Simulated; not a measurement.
A crystal relaxed with r2SCAN has space group Imma (No. 74) and a = 7.293 Å, b = 7.354 Å, c = 10.388 Å.

```csv
atom,site,x,y,z
Rb,4e,0.0000,0.7500,0.8667
Nb,4b,0.5000,0.5000,0.0000
W,4d,0.7500,0.2500,0.7500
Xx,4e,0.0000,0.2500,0.8080
Xx,4e,0.5000,0.7500,0.9356
Xx,16j,0.6905,0.9324,0.1276
```

The r2SCAN gap is indirect, 3.14 eV (Γ–Y₀ (0.92 of the way from Γ) to Γ), below the direct gap of 3.39 eV at F₂. The HSE06 gap is indirect, 4.09 eV (Γ–Y₀ (0.92 of the way from Γ) to Γ), below the direct gap of 4.35 eV at F₂. Meshes: r2SCAN 6×6×6, HSE06 4×4×4. r2SCAN's ε∞ is 5.0 along all three axes, to this precision.

Q: Which element is Xx?
A. Se
B. S
C. O
D. Te

A: C. Xx is O: RbNbWO6 (Imma) from a database of computed structures. Around Rb lie 18 O at 3.14–3.77 Å; around Nb lie 6 O at 1.96–1.98 Å; around W lie 6 O at 1.90–1.92 Å; around O lie 2 W at 1.92 Å and 3 Rb at 3.38–3.73 Å; around O lie 2 Nb at 1.96 Å and 3 Rb at 3.14–3.72 Å; around O lie 1 W at 1.90 Å and 1 Nb at 1.98 Å and 3 Rb at 3.25–3.77 Å.

The values are computed, spin-unpolarised, and not measurements.

Spin-orbit coupling is left out, which matters wherever the heavy atoms make up the band edges.

Where an edge lies off the special points, it is a point of the mesh or the k point where a search put PBE's edge or least direct gap, reused for the other functionals, whose own edges may lie a little apart.

For a response run the program warns that the ground state's bands aren't all converged, so ε∞ carries an extra error.

Run times: 7 timed runs behind this (inputs of 18 atoms) took 11 s to 2.5 min of wall time each (median 16 s), on one NVIDIA H100 GPU, with 4 threads of AMD EPYC 7R13 (Zen 3). Among them: PBE band structure, 11 s; r2SCAN single point, 12 s; r2SCAN relaxation, 14 s; PBE relaxation, 16 s; HSE06 single point, 2.5 min. Each time covers all that its run computed. The hosts were shared, so the times are rough. The program was a development build.
